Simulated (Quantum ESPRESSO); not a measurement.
TiAs under changes of volume

One of the cells (17.663 Å³/atom); the others are scaled copies at fixed shape and fractional positions:

```
As Ti
1.0
     3.68019    0.00000    0.00000
    -1.84009    3.18714    0.00000
     0.00000    0.00000    6.02367
As Ti
2 2
Direct
  0.33333 0.66667 0.25000
  0.66667 0.33333 0.75000
  0.00000 0.00000 0.00000
  0.00000 0.00000 0.50000
```

The cell is a database's computed one.

| Property | Result |
| --- | --- |
| Program | Quantum ESPRESSO 7.5 |
| Functional | PBE |
| Potentials or basis | PseudoDojo 0.4.1 SR PBE standard |
| Cutoff | 1143 eV |
| Density cutoff | 4572 eV |
| k mesh | 8 × 8 × 5 |
| Occupations | fermi-dirac, width 0.05 eV |
| Spin | no spin polarisation |

```csv
volume (Å³/atom),energy over the lowest point (meV/atom),pressure (GPa)
16.603,34.66,9.8
16.957,16.65,6.6
17.310,5.31,3.7
17.663,0.00,1.2
18.017,?,?
18.370,5.09,-3.3
18.723,14.46,-5.2
```

Q: What does the run at 18.017 Å³/atom give?

A: Energy over the lowest point 0.10 meV/atom; pressure -1.2 GPa.

Worked out: A Birch-Murnaghan fit of order 3 (a polynomial in V^(-2/3)) to the other rows has its minimum at 17.83 Å³/atom with B0 = V·E''(V) = 118 GPa and B' = 4.2 at fixed shape and positions, which overstates the stiffness. It gives 0.10 meV/atom at 18.017 Å³/atom, against the run's 0.10, and -dE/dV = -1.2 GPa, against -1.2.

Energies are extrapolated to zero smearing.

Timing: 6 timed runs behind this (PBE single point; inputs of 4 atoms) needed 56 to 72 s of wall time each (median 68 s), on one thread of Intel Xeon 6985P-C (Granite Rapids). Launch command: `OMP_NUM_THREADS=1 pw.x -in pw.in > pw.out`. The hosts were shared, so the times are rough.
